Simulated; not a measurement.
**IrO₂ under strain — quadrupolar parameters**

The cell is a structure deposited in the COD, relaxed with PBE at fixed cell and then changed (z compressed by 1 %, ions relaxed).

```
CELL_PARAMETERS angstrom
4.49900 0.00000 0.00000
0.00000 4.49900 0.00000
0.00000 0.00000 3.11454
ATOMIC_POSITIONS crystal
Ir 0.00000 0.00000 0.00000
Ir 0.50000 0.50000 0.50000
O 0.30703 0.30703 0.00000
O 0.19297 0.80703 0.50000
O 0.69297 0.69297 0.00000
O 0.80703 0.19297 0.50000
```

Atoms are numbered from 1 in the order listed; like atoms form one site, named after its first atom.

All values are calculated (DFT, PBE, plane waves and PAW, scalar-relativistic, collinear spin, 420 eV cutoff, Γ-centred 10×10×15 k-points, Fermi–Dirac smearing 0.05 eV), not measured. Start moments as typed (μB): 1 on each Ir, none on the rest.

V_zz is the principal component of the electric field gradient with the largest magnitude, η = (V_xx − V_yy)/V_zz and C_Q = eQV_zz/h.

¹⁹¹Ir: I = 3/2, Q = 816.0 mb; ¹⁷O: I = 5/2, Q = -25.58 mb. Q values from Pyykkö, Mol. Phys. 116, 1328 (2018).

Question: Give the quadrupolar parameters of the distinct sites.

Answer: 

| site | atoms (order as listed) | first shell | V_xx, V_yy, V_zz (10²¹ V/m²) | η | C_Q (MHz) |
| --- | --- | --- | --- | --- | --- |
| Ir | 1, 2 | 6 O at 1.95–1.98 Å | 4.12, 9.89, -14.01 | 0.41 | -276 |
| O | 3, 4, 5, 6 | 3 Ir at 1.95–1.98 Å | 3.65, 5.91, -9.57 | 0.24 | 5.92 |

At O V_zz stands upright on the plane through its three neighbours (within 1°).

With no gap above 0.1 eV, as in a metal, the gradients can converge slowly in k. Spin–orbit coupling is left out, which by the program's warning shifts gradients at and beside heavy atoms such as Ir by some per cent, and by up to a factor of two. Semilocal functionals can leave a metal where correlation in the d or f shell opens a gap in the real compound, and that would change the values at and beside Ir. At this changed cell the PBE pressure is 11 GPa. The start moments die out, and the run ends without spin.

The run behind this (6 atoms in its input) took 51 s of wall time on one thread of Intel Xeon 6975P-C (Granite Rapids), with a peak memory of 0.96 GiB. Launch command: `dft run input.yaml --threads 1 --pin off --max-ram 3072MiB --backend cpu --events-out ev --progress --plain --runs-dir out`. The host was shared, so the time is rough. The program was a development build.
